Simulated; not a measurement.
Runs of the program on ZnCo3C. Symmetry: Pm-3m, No. 221, cubic system. The conventional cell has a = 3.727 Å, b = 3.727 Å, c = 3.727 Å, α = 90.00°, β = 90.00°, γ = 90.00°. Zn (site symmetry m-3m) has 12 Co at 2.64 Å as nearest neighbours. Co (site symmetry 4/mmm) is surrounded by 2 C at 1.86 Å. Around C (site symmetry m-3m) lie 6 Co at 1.86 Å. The cell comes from a database or a generator and needn't be the stable form of this composition.

```csv
spin,k mesh,gap on the mesh (eV),pressure (GPa),moment (μB)
"collinear, antiferromagnetic start",7 × 7 × 7,none,0.9,1.08
"collinear, ferrimagnetic start",7 × 7 × 7,none,0.9,1.08
"collinear, random start",7 × 7 × 7,none,0.9,1.08
"collinear, ferromagnetic start",7 × 7 × 7,none,0.9,1.08
off,7 × 7 × 7,none,(a),-
"non-collinear, random start",5 × 5 × 5,none,1.0,1.06
```

Alike in all rows: task single point; level PBE; potentials or basis built-in PAW; cell as given; cutoff (eV) 420; smearing fermi-dirac 0.05 eV.

Q: Estimate the missing entries.

A: (a) 0.4.

Caveats: the starting moments weren't kept (some runs).

A gap of «none» marks a metal or a gap under the smearing width.

Cost: 6 timed runs behind this (PBE single point; inputs of 5 atoms) took 2.1 to 36 s of wall time each (median 12 s), on 2 threads of Intel Xeon Platinum 8488C (Sapphire Rapids). The hosts were shared, and the program was a development build.
